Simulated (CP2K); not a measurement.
Crystal: AlAs.

```
CELL_PARAMETERS angstrom
4.00279 0.00000 0.00000
2.00140 3.46652 0.00000
2.00140 1.15551 3.26826
ATOMIC_POSITIONS crystal
As 0.75000 0.75000 0.75000
Al 0.00000 0.00000 0.00000
```

Base run:

| Item | Value |
| --- | --- |
| Program | CP2K 2026.2 |
| Functional | PBE |
| Potentials or basis | GTH_POTENTIALS As GTH-PBE-q5, Al GTH-PBE-q3; DZVP-MOLOPT-SR-GTH basis |
| Density cutoff | 6123 eV |
| k mesh | 8 × 8 × 8 |
| Occupations | fermi-dirac, width 0.05 eV |
| Spin | no spin polarisation |

Its results: band gap on the k mesh 1.61 eV, indirect (least direct gap 2.13 eV); pressure 3.2 GPa.

Question: The run is repeated on the same cell with these changes: functional from PBE to r2SCAN; density cutoff from 6123 eV to 9184 eV; cutoff of the grids from 450 Ry to 675 Ry. What comes out?

Answer: Band gap on the k mesh 1.91 eV, indirect (least direct gap 2.50 eV); pressure 2.2 GPa.

Caveats: the basis of atomic orbitals isn't converged, which shifts pressures, moduli and gaps; the potentials were made for another functional, which shifts forces and pressure (some runs).

Wall time of the runs with 2 atoms in the input: PBE band structure, 12 s; r2SCAN band structure, 35 s. They ran on one thread of Arm Neoverse V2. Launch command: `OMP_NUM_THREADS=1 cp2k.psmp -i alas_bands.inp -o alas_bands.out`. The times give a sense of scale, and aren't a controlled comparison. The hosts were shared with other jobs.
